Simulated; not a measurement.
```yaml
crystal:
  lattice:
    - [5.5614159333, 0.0, 0.0]
    - [-2.7807079667, 4.8163274792, 0.0]
    - [0.0, 0.0, 3.1263522355]
  atoms:
    - { symbol: La, position: [0.0, 0.0, 0.0] }
    - { symbol: B, position: [0.3333333333, 0.6666666667, 0.0] }
    - { symbol: B, position: [0.6666666667, 0.3333333333, 0.0] }
    - { symbol: Ir, position: [0.5, 0.0, 0.5] }
    - { symbol: Ir, position: [0.5, 0.5, 0.5] }
    - { symbol: Ir, position: [0.0, 0.5, 0.5] }
basis:
  ecutwfc: 420
  ecutrho_ratio: 4
kpoints:
  mp_grid: { grid: [6, 6, 10] }
hamiltonian:
  xc: pbe
scf:
  occupations: { method: gaussian, width: 0.05 }
output:
  forces: true
  stress: true
  eigenvalues: true
relax:
  f_tol: 0.01
  max_steps: 60
  cell: { stress_tol: 0.04 }
```

Q: What does this input ask for?

A: It asks for a full relaxation of cell and atoms of LaIr3B2 with PBE (scalar-relativistic), a cutoff of 420 eV (density cutoff 4 times that), a Γ-centred 6×6×10 mesh and Gaussian smearing of 0.05 eV, without spin polarisation. Stop at forces under 0.01 eV/Å and stress under 0.04 GPa, or after 60 steps. Forces, stress and eigenvalues are wanted.

Q: How large is the problem?

A: 68 valence electrons, 1667 plane waves at Γ (in the final cell), 24 symmetry operations and 42 irreducible k-points; it took 44 SCF iterations in all.

Launched as:
```sh
dft run input.yaml --threads 4 --pin off --max-ram 8192MiB --backend cpu --events-out ev --progress --plain --runs-dir out
```

Q: About how long does the run take on 4 threads of Arm Neoverse V1 (shared host), and how much memory does it need?

A: About 20 s, with a peak of 0.52 GiB.

The chain of runs began from a cell as deposited in COD, expanded in volume.
